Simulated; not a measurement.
**Ti2O: computed DOS**

```xyz
3
Lattice="2.9541 0.0000 0.0000 -1.4770 2.5583 0.0000 0.0000 0.0000 4.8223" Properties=species:S:1:pos:R:3 pbc="T T T"
Ti    0.0000    1.7055    3.5206
Ti    1.4770    0.8528    1.3018
O     0.0000    0.0000    0.0000
```

The cell is the one relaxed in the Materials Project (mp-1215), not relaxed further here; entries there can be hypothetical.

Theory: DFT, PBEsol, all-electron LAPW, scalar-relativistic.

The runs use a Γ-centred 16×16×9 k mesh, Fermi–Dirac smearing of 0.05 eV, basis error target 1 meV/atom, no spin polarisation.

States per eV and cell, averaged over 0.6 eV, from -8.2 to 0.6 eV, with energies (bin centres) from the Fermi level; empty bins are left out. The partial columns, the largest 5 alone, are projections on Löwdin-orthogonalised atomic shells (those that the program's projection atoms carry: the occupied ones and, for some elements, an empty d or f shell; other empty shells have no column), summed over atoms of an element. Weights on diffuse s and p shells depend on that basis and aren't pure angular character.

| E (eV) | total | Ti 3d | O 2p | Ti 4s | Ti 3p | O 2s |
| --- | --- | --- | --- | --- | --- | --- |
| -8.0 | 2.01 | 0.29 | 1.49 | 0.17 | 0.03 | 0.00 |
| -7.4 | 1.80 | 0.25 | 1.32 | 0.18 | 0.02 | 0.01 |
| -6.8 | 3.74 | 0.61 | 2.96 | 0.10 | 0.04 | 0.01 |
| -6.2 | 2.43 | 0.40 | 1.99 | 0.01 | 0.01 | 0.00 |
| -5.6 | 0.03 | 0.00 | 0.02 | 0.00 | 0.00 | 0.00 |
| -3.8 | 0.01 | 0.00 | 0.00 | 0.01 | 0.00 | 0.00 |
| -3.2 | 0.14 | 0.02 | 0.01 | 0.08 | 0.00 | 0.02 |
| -2.6 | 0.86 | 0.44 | 0.05 | 0.31 | 0.01 | 0.02 |
| -2.0 | 1.83 | 1.24 | 0.07 | 0.43 | 0.02 | 0.01 |
| -1.4 | 3.38 | 2.81 | 0.10 | 0.28 | 0.02 | 0.01 |
| -0.8 | 2.90 | 2.43 | 0.14 | 0.20 | 0.02 | 0.02 |
| -0.2 | 1.02 | 0.93 | 0.04 | 0.03 | 0.00 | 0.01 |
| 0.4 | 1.69 | 1.59 | 0.06 | 0.01 | 0.00 | 0.01 |

Which of the resolved shells contributes most within 0.3 eV of the Fermi level?

Ti 3d, with 93 % of all states there; O 2p follows with 4 %.

Where is the centre of the filled Ti 3d states between -14 eV and the top of the filled states?

-2.16 eV from the Fermi level.

The run behind this (3 atoms in its input) took 83 s of wall time on one thread (processor not recorded). The program was a development build.
